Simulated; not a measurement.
## EuGa4: the effect of target pressure

EuGa4:

```xyz
5
Lattice="-2.2100 2.2100 5.3600 2.2100 -2.2100 5.3600 2.2100 2.2100 -5.3600" Properties=species:S:1:pos:R:3 pbc="T T T"
Eu    0.0000    0.0000    0.0000
Ga    0.0000    0.0000    6.6464
Ga    0.0000    0.0000    4.0736
Ga    2.2100    0.0000    2.6800
Ga    0.0000    2.2100    2.6800
```

Alike in all runs:

- Program: an electronic-structure code
- Task: relaxation of cell and atoms
- Functional: r2SCAN
- Potentials or basis: built-in PAW
- Cutoff: 500 eV (not typed: the program's choice for these potentials)
- k mesh: 9 × 9 × 9
- Occupations: fermi-dirac, width 0.05 eV
- Spin: collinear spin, ferromagnetic start
- Starting moments: [7.0, 0.0, 0.0, 0.0, 0.0] μB

Each run relaxes the cell or the atoms first.

| target pressure | relaxed volume (Å³/atom) | moment (μB) |
| --- | --- | --- |
| 0 GPa | 20.16 | 6.91 |
| 2 GPa | ? | ? |
| 5 GPa | 18.82 | 6.92 |

**Question.** What does the run with target pressure 2 GPa give?

**Answer.** Relaxed volume 19.57 Å³/atom; moment 6.91 μB.

Caveats: the magnetic or orbital state may not be the lowest; the plane-wave basis is chosen anew once the cell has moved, so the energies of steps on either side of that aren't comparable; without U or exact exchange the f levels are misplaced, which can close gaps and shift moments and volumes; the PAW data sets come from PBE, with cores solved anew for the run's functional, which leaves a small shift of forces and pressure.

Cost: 3 timed runs behind this (r2SCAN cell relaxation; inputs of 5 atoms) took 5.9 to 8.5 min of wall time each, on 2 threads of Arm Neoverse V1. Launch command: `dft run input.yaml --threads 2 --pin off --max-ram 5632MiB --backend cpu --events-out ev --progress --plain --runs-dir out`. The hosts were shared, so the times are rough. The program was a development build.
